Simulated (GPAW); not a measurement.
Wanted: an ASE script for a GPAW 26.7.0 run.

```
Task                : relaxation of cell and atoms
Functional          : PBEsol
Dispersion          : D4
Potentials or basis : PAW data sets generated in the run's folder for this functional
Cutoff              : 600 eV
Basis               : pw
k mesh              : 6 × 6 × 6
Occupations         : fermi-dirac, width 0.05 eV
Spin                : no spin polarisation
Maxiter             : 150
Optimizer           : BFGS
Fmax                : 0.02 eV/Å
Max steps           : 60
Convergence         : density=1e-05 forces=0.0001
```

The system is IrPt3.

```xyz
4
Lattice="3.9513 0.0000 0.0000 0.0000 3.9513 0.0000 0.0000 0.0000 3.9513" Properties=species:S:1:pos:R:3 pbc="T T T"
Pt    1.9756    1.9756    0.0000
Pt    1.9756    0.0000    1.9756
Pt    0.0000    1.9756    1.9756
Ir    0.0000    0.0000    0.0000
```

The cell comes from a database or a generator and needn't be the stable form of this composition.

These files were run (other wordings do the same):

run.py

```python
from ase import Atoms
from ase.calculators.mixing import SumCalculator
from ase.filters import FrechetCellFilter
from ase.io import write
from ase.optimize import BFGS
from dftd4.ase import DFTD4
from gpaw import GPAW, PW, setup_paths

setup_paths.insert(0, '.')

atoms = Atoms(['Pt', 'Pt', 'Pt', 'Ir'],
              cell=[[3.951253, 0.0, 0.0],
                    [0.0, 3.951253, 0.0],
                    [0.0, 0.0, 3.951253]],
              scaled_positions=[[0.5, 0.5, 0.0],
                                [0.5, 0.0, 0.5],
                                [0.0, 0.5, 0.5],
                                [0.0, 0.0, 0.0]],
              pbc=True)

calc = GPAW(mode=PW(600),
            xc='PBEsol',
            kpts={'size': (6, 6, 6), 'gamma': True},
            occupations={'name': 'fermi-dirac', 'width': 0.05},
            nbands=54,
            convergence={'density': 1e-05, 'forces': 0.0001},
            maxiter=150,
            txt='gpaw.txt')
atoms.calc = SumCalculator([calc, DFTD4(method='pbesol')])
opt = BFGS(FrechetCellFilter(atoms), trajectory='relax.traj', logfile='-')
done = opt.run(fmax=0.02, steps=60)
calc.write('gs.gpw')
write('result.traj', atoms)
print('Converged:', done)
print('Cell:', atoms.cell.cellpar().round(4))
print('Volume:', round(atoms.get_volume(), 4))
print(atoms.get_scaled_positions().round(5))
```

Potentials or basis: PAW data sets generated in the run's folder for this functional, pw.

Command:

```sh
$ gpaw-setup -f PBEsol Ir Pt
$ OMP_NUM_THREADS=1 python run.py
```

It gave:

```json
{
 "Relaxed volume": "14.55 Å³/atom",
 "Relaxed cell": "a = 3.876 Å, b = 3.876 Å, c = 3.876 Å, α = 90.00°, β = 90.00°, γ = 90.00°",
 "Space group after relaxing (to 0.05 Å)": "Pm-3m (No. 221)",
 "Energy gained by relaxing": "47.0 meV/atom",
 "Ionic steps": "4",
 "Pressure after relaxing": "-0.1 GPa",
 "Band gap on the k mesh": "none (metal or under the smearing width)",
 "Dispersion energy per atom": "-0.482 eV"
}
```

Caveat: the real-space grid changes only in steps as the cell moves; pairwise dispersion overbinds metals, which lowers pressure and volume.

Wall time 80 s on 1 thread of AMD EPYC 9R45 96-Core Processor (Zen 5), on a shared host, peak memory 0.3 GiB.
